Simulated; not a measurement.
Space group P-6m2 (No. 187). a = 3.129 Å, b = 3.129 Å, c = 5.799 Å, α = 90.00°, β = 90.00°, γ = 120.00°
```tsv
atom	site	symmetry	x	y	z
Cd	1b	-6m2	0.0000	0.0000	0.5000
In	1e	-6m2	0.6667	0.3333	0.0000
```

Equation of state of this CdIn structure (not necessarily the ground state), with shape and atoms relaxed at each volume where symmetry leaves them free. It has no gap at any of these volumes. Level of theory: DFT r2SCAN, scalar-relativistic, plane waves, PAW.

Settings: cutoff 500 eV, Γ-centred mesh 15×15×8 on the computed 2-atom cell, Gaussian smearing of 0.10 eV; no spin polarisation.

```csv
V (Å³/atom),E − E(largest V) (meV/atom),P (GPa)
23.109,3.00,3.11
23.847,-7.26,1.42
24.584,-10.39,0.00
25.322,-7.57,-1.17
26.059,0.00,-2.08
```

Q: Fit a third-order Birch–Murnaghan equation to E(V).

A: V0 = 24.58 Å³/atom, B0 = 42 GPa, B0' = 5.7.

Wall time of the runs with 2 atoms in the input, where recorded: r2SCAN fixed-volume relaxation (4 runs), 35 to 58 s each; r2SCAN cell relaxation, 45 s. They ran on one thread (processor not recorded). Each time covers all that its run computed. The program was a development build.
